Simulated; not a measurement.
Sn2Ir (Fm-3m)

These are results of DFT r2SCAN, scalar-relativistic, plane waves, PAW, not measurements.

Plane waves to 500 eV, a k mesh through Γ of 12×12×12 on the computed 3-atom cell and Gaussian smearing (0.10 eV); no spin polarisation.

The structure is relaxed at this level of theory with its symmetry kept. Whether it is the stable form of this composition wasn't checked.

It takes space group Fm-3m (No. 225, cubic). Conventional cell: a = 6.365 Å, b = 6.365 Å, c = 6.365 Å, α = 90.00°, β = 90.00°, γ = 90.00°. Around Sn (site symmetry -43m) lie 4 Ir at 2.76 Å. Around Ir (site symmetry m-3m) lie 8 Sn at 2.76 Å.

```
Volume per atom                                                   : 21.49 Å³
Formation energy from the elements' standard states (uncorrected) : -0.295 eV/atom
Generalised Kohn–Sham band gap                                    : none (metal)
Density of states at the Fermi level                              : 1.25 states/eV per cell
Löwdin character within 0.5 eV of the Fermi level                 : Sn 5p 52 %, Ir 5d 30 %, Sn 5s 10 %, unprojected 6 %
Bulk modulus                                                      : 128 GPa
Its pressure derivative                                           : 5.5
Bader charges (e)                                                 : Sn (2 in the cell) 0.69, Ir (1 in the cell) -1.39
```

Spin-orbit coupling is left out, which matters for the bands of heavy elements.

Time and hardware: 11 of the runs behind this took 5.8 s to 1.7 min of wall time each (median 20 s), on 1 to 4 threads of Arm Neoverse V1 (where recorded). Of these: r2SCAN single point (8 runs), 16 to 81 s each on one thread; r2SCAN cell relaxation, 1.7 min on one thread. The times give a sense of scale, and aren't a controlled comparison. Some hosts were shared, so the times are rough. The program was a development build.
